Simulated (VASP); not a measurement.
The system is In2Au.

```xyz
3
Lattice="0.0000 3.2510 3.2510 3.2510 0.0000 3.2510 3.2510 3.2510 0.0000" Properties=species:S:1:pos:R:3 pbc="T T T"
Au    0.0000    0.0000    0.0000
In    4.8765    4.8765    4.8765
In    1.6255    1.6255    1.6255
```

```yaml
Program: VASP 6.6.1
Task: relaxation of cell and atoms
Functional: rev-vdW-DF2
Potentials_or_basis: VASP PAW PBE potentials, release 64 (Au, In_d)
Cutoff: 600 eV
k_mesh: 7 × 7 × 7
Occupations: fermi-dirac, width 0.05 eV
Spin: no spin polarisation
```

At the start: pressure 4.6 GPa; volume 22.91 Å³/atom.

Problem. How do energy, volume and symmetry change on relaxing?

Solution. Over 3 steps the energy falls by 22.1 meV/atom and the volume is 24.52 Å³/atom (+7.1 %); space group Fm-3m (No. 225, to 0.05 Å).

Step by step:
```
step  energy change (eV)  largest force (eV/Å)  pressure (GPa)  volume (Å³)
   1              0.0000                0.0000            4.59        68.72
   2             -0.0578                0.0000           -1.46        75.46
   3             -0.0664                0.0000            0.02        73.57
```

Final structure:
```xyz
3
Lattice="0.0000 3.3258 3.3258 3.3258 0.0000 3.3258 3.3258 3.3258 0.0000" Properties=species:S:1:pos:R:3 pbc="T T T"
Au    0.0000    0.0000    0.0000
In    4.9887    4.9887    4.9887
In    1.6629    1.6629    1.6629
```

Caveat: the PAW data sets were made with another functional, which shifts forces and pressure a little.

Cost: the rev-vdW-DF2 cell relaxation behind this (3 atoms in its input) took 7.4 min of wall time on one MPI rank of Intel Xeon 6975P-C (Granite Rapids). Launch command: `mpirun -np 1 vasp_std > vasp.out`. The host was shared with other jobs, which can slow a run.
